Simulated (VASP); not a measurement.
SrMn2P2:

```
Sr Mn P
1.0
     3.85173    0.00000    0.00000
    -1.92586    3.33569    0.00000
     0.00000    0.00000    7.12575
Sr Mn P
1 2 2
Direct
  0.00000 0.00000 0.00000
  0.33333 0.66667 0.61223
  0.66667 0.33333 0.38777
  0.33333 0.66667 0.29406
  0.66667 0.33333 0.70594
```

The cell is a database's computed one.

Base run:

- Program: VASP 6.6.1
- Functional: PBE
- Potentials or basis: VASP PAW PBE potentials, release 64 (Sr_sv, Mn_pv, P)
- Cutoff: 520 eV
- k mesh: 6 × 6 × 3
- Occupations: fermi-dirac, width 0.05 eV
- Spin: collinear spin, ferromagnetic start
- Starting moments: [0.0, 4.0, 4.0, 0.0, 0.0] μB
- Hubbard terms: Mn d U = 8 eV

Its results: band gap on the k mesh none (metal or under the smearing width); pressure 30.9 GPa; net moment 9.62 μB per cell; site moments Sr +0.05; Mn +4.51; P -0.06 μB; largest force 4.298 eV/Å.

Problem. The run is repeated on the same cell with these changes: hubbard terms from Mn d U = 8 eV to Mn d U = 6 eV. What comes out?

Solution. Band gap on the k mesh none (metal or under the smearing width); pressure 27.2 GPa; net moment 9.30 μB per cell; site moments Sr +0.05; Mn +4.35; P -0.07 μB; largest force 3.752 eV/Å.

Caveats: only a ferromagnetic start was run, and an antiferromagnetic order may lie lower in energy; the U is typed as a test and isn't derived for this compound; forces of over 1 eV/Å show positions far from the minimum, so gaps and moduli don't describe the material at rest; the pressure on the cell as given is tens of GPa (some runs).

Run times: of two timed runs behind this (PBE+U single point; inputs of 5 atoms), the shorter took 97 s of wall time and the longer 1.7 min, on one MPI rank of AMD EPYC 9R45 (Zen 5). Launch command: `mpirun -np 1 vasp_std > vasp.out`. The hosts were shared with other jobs, which can slow a run.
